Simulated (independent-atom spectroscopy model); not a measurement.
CsPb₂Cl₅: electron backscattering and penetration

Material: CsPb₂Cl₅, density 4.982 g/cm³ (from a cell in the Crystallography Open Database). Monte Carlo simulation with 6000 electron tracks, free-atom Dirac elastic cross sections and the Joy-Luo stopping power; no straggling, secondaries or channelling.

Beam tilt 0° from the normal.

```
beam (keV)  backscatter coefficient  mean exit energy / beam energy  depth holding 99 % of tracks (nm)  median deposition depth (nm)  radius holding 90 % of exits (nm)
         7                     0.39                            0.73                                390                           120                                190
        20                     0.42                            0.75                               1900                           570                               1000
        30                     0.42                            0.75                               3700                          1100                               2000
```

Run: 2.0 s of CPU time on 1 thread of Intel(R) Xeon(R) Processor @ 2.60GHz (shared host), peak memory 0.87 GiB.
